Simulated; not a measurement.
# K2CaC2O6 (Butschliite): a single-point run

Aim: the field gradients at the nuclei of K2CaC2O6 (Butschliite), from a sound single-point run.

Computed with an electronic-structure code (DFT, PBE, plane-wave PAW, default files, scalar-relativistic, unless a step's input says otherwise).

## Step 1: The structure to begin with

Symmetry: R-3m, No. 166, trigonal system. Conventional cell: a = 10.167 Å, b = 10.167 Å, c = 34.242 Å, α = 90.00°, β = 90.00°, γ = 120.00°. Around Ca (site symmetry -3m) lie 6 O at 4.41 Å. Around C (site symmetry 3m) lie 3 O at 2.43 Å. O (site symmetry m) has 1 C at 2.43 Å as nearest neighbours.

Structure file:

```
CELL_PARAMETERS angstrom
5.08336 2.93488 11.41395
-5.08336 2.93488 11.41395
0.00000 -5.86976 11.41395
ATOMIC_POSITIONS crystal
K 0.21300 0.21300 0.21300
K 0.78700 0.78700 0.78700
Ca 0.00000 0.00000 0.00000
C 0.58600 0.58600 0.58600
C 0.41400 0.41400 0.41400
O 0.72400 0.31000 0.72400
O 0.72400 0.72400 0.31000
O 0.31000 0.72400 0.72400
O 0.27600 0.69000 0.27600
O 0.69000 0.27600 0.27600
O 0.27600 0.27600 0.69000
```

## Step 2: Running it

Input file input.yaml:

```yaml
crystal:
  lattice:
    - [5.08336321, 2.93488112, 11.41394564]
    - [-5.08336321, 2.93488112, 11.41394564]
    - [0.0, -5.86976223, 11.41394564]
  atoms:
    - { symbol: K, position: [0.213, 0.213, 0.213] }
    - { symbol: K, position: [0.787, 0.787, 0.787] }
    - { symbol: Ca, position: [0.0, 0.0, 0.0] }
    - { symbol: C, position: [0.586, 0.586, 0.586] }
    - { symbol: C, position: [0.414, 0.414, 0.414] }
    - { symbol: O, position: [0.724, 0.31, 0.724] }
    - { symbol: O, position: [0.724, 0.724, 0.31] }
    - { symbol: O, position: [0.31, 0.724, 0.724] }
    - { symbol: O, position: [0.276, 0.69, 0.276] }
    - { symbol: O, position: [0.69, 0.276, 0.276] }
    - { symbol: O, position: [0.276, 0.276, 0.69] }
kpoints:
  mp_grid: { grid: [5, 5, 5] }
scf:
  occupations: { method: fermi_dirac, width: 0.02 }
  max_iter: 100
hamiltonian:
  xc: pbe
  pseudopotentials: { kind: paw }
output:
  forces: true
  stress: true
  populations: true
  efg:
    quadrupole_moments_barn: { K: 0.0603, Ca: -0.0408, O: -0.02558 }
    contact_densities: true
```

The run is started by

```console
$ dft run input.yaml --threads 1 --pin off --max-ram 2560MiB --backend cpu --events-out ev --progress --plain --runs-dir out
```

Q: Will this input give a usable result? If not, why, and what should change?

The program finished normally. Convergence says nothing about whether the input makes sense.

A unit slip: numbers in bohr are taken as ångström. The shortest distance in the input is 2.43 Å, between atoms 5 (C) and 11 (O).

Remedy: convert the lengths to the unit that the input reads.

One of the runs behind this (11 atoms in its input), took 8.8 s (wall time) on one thread of Intel Xeon Platinum 8375C (Ice Lake), with a peak memory of 0.56 GiB. The host was shared, so the time is rough. The program was a development build.
